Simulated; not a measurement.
## Mn₃GaC (Pm-3m): electronic heat capacity from the density of states

These are results of DFT PBE, scalar-relativistic, plane waves, PAW, not measurements.

Cutoff 420 eV; k points 10×10×10 on the computed 5-atom cell (Γ-centred); Gaussian smearing, width 0.10 eV; collinear spin from starting moments 1.34 1.34 1.34 0 -0.12 μB.

Relaxed cell: Pm-3m, a = 3.806 Å, b = 3.806 Å, c = 3.806 Å, α = 90.00°, β = 90.00°, γ = 90.00°, 5 atoms in the primitive cell. Whether it is the stable form of this composition wasn't checked.

The density of states at the Fermi level is 3.268 states/eV in the cell of 5 atoms (1 formula unit; both spins, tetrahedra on a 15×15×15 mesh). The run ends with a moment of 4.04 μB a cell (largest on a site 1.22 μB), and the figure is for this state; a paramagnetic sample can have a quite different one. Another magnetic order, if the compound takes it, can change N(E_F) and the shape of the cell a good deal.

Problem. What Sommerfeld coefficient does this give?

Solution. Per formula unit N(E_F) = 3.268 states/eV. γ = (π²/3) k_B² N(E_F) N_A = 2.357 mJ/(mol K²) per state/eV, so γ = 7.7 mJ/(mol K²), a mole of formula units. This is the bare band result: a measured γ of the same phase and magnetic order is as a rule larger by a factor 1 + λ from phonons and spin fluctuations. N(E_F) at one energy is sensitive to the mesh where the density of states has sharp peaks.

Only parallel moments were tried here.

Only this magnetic start was tried.

Cost: 1 run of about 2.3 core-minutes, on Arm Neoverse V1 (shared hosts).